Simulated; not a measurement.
Density of states of Sc2Al (P6_3/mmc, a = 4.899 Å, b = 4.899 Å, c = 6.160 Å, α = 90.00°, β = 90.00°, γ = 120.00°), in states per eV and primitive cell, averaged over bins of 0.4 eV. Computed with an electronic-structure code, DFT PBE, scalar-relativistic, plane waves, PAW.

Plane waves to 420 eV, a k mesh through Γ of 12×12×6 on the computed 6-atom cell and Gaussian smearing (0.10 eV); no spin polarisation.

The cell is relaxed at this level. The states (both spins) are summed by tetrahedra on a 18×18×9 mesh at the self-consistent density. Energies are bin centres; the table starts no lower than −8 eV and ends at 6 eV, or lower where the solved bands end.

It is a metal at this level.

| E − E_F (eV) | total | Sc 3d | Al 3p | Sc 4s | Al 3s |
| --- | --- | --- | --- | --- | --- |
| -6.95 | 0.28 | 0.00 | 0.01 | 0.18 | 0.08 |
| -6.55 | 0.64 | 0.01 | 0.04 | 0.37 | 0.20 |
| -6.15 | 0.94 | 0.03 | 0.08 | 0.47 | 0.33 |
| -5.75 | 1.28 | 0.07 | 0.12 | 0.52 | 0.52 |
| -5.35 | 1.85 | 0.18 | 0.17 | 0.55 | 0.89 |
| -4.95 | 3.15 | 0.64 | 0.21 | 0.45 | 1.77 |
| -4.55 | 1.86 | 0.56 | 0.08 | 0.13 | 1.05 |
| -4.15 | 0.00 | 0.00 | 0.00 | 0.00 | 0.00 |
| -3.75 | 0.00 | 0.00 | 0.00 | 0.00 | 0.00 |
| -3.35 | 1.56 | 0.34 | 0.67 | 0.41 | 0.07 |
| -2.95 | 2.63 | 0.64 | 1.18 | 0.55 | 0.16 |
| -2.55 | 2.85 | 0.89 | 1.27 | 0.40 | 0.19 |
| -2.15 | 2.61 | 0.94 | 1.09 | 0.37 | 0.14 |
| -1.75 | 3.55 | 1.50 | 1.48 | 0.41 | 0.07 |
| -1.35 | 5.80 | 2.81 | 2.35 | 0.41 | 0.06 |
| -0.95 | 7.23 | 4.04 | 2.73 | 0.18 | 0.04 |
| -0.55 | 4.37 | 2.69 | 1.36 | 0.09 | 0.04 |
| -0.15 | 5.57 | 4.53 | 0.56 | 0.17 | 0.03 |
| 0.25 | 8.65 | 7.69 | 0.39 | 0.12 | 0.03 |
| 0.65 | 5.18 | 4.63 | 0.21 | 0.13 | 0.03 |
| 1.05 | 5.13 | 4.57 | 0.19 | 0.20 | 0.02 |
| 1.45 | 7.63 | 6.72 | 0.45 | 0.16 | 0.06 |
| 1.85 | 8.96 | 7.81 | 0.38 | 0.31 | 0.07 |
| 2.25 | 10.26 | 8.72 | 0.38 | 0.44 | 0.12 |

The columns after the total are the main Löwdin projections on the occupied valence shells of the potentials; 2 others are left out. The rest of the total lies in those, in shells that are empty in the free atom, which aren't projected, and between the atoms.

Whether Sc2Al exists in this form wasn't checked.

Timing: 3 timed runs behind this took 1.9 to 70 s of wall time each, on one thread of Intel Xeon 6975P-C (Granite Rapids), where recorded. For example: PBE single point, 70 s. Launch command of the longest: `dft run input.yaml --threads 1 --pin off --max-ram 2560MiB --backend cpu --events-out ev --progress --plain --runs-dir out`. Some hosts were shared with other jobs. The program was a development build.
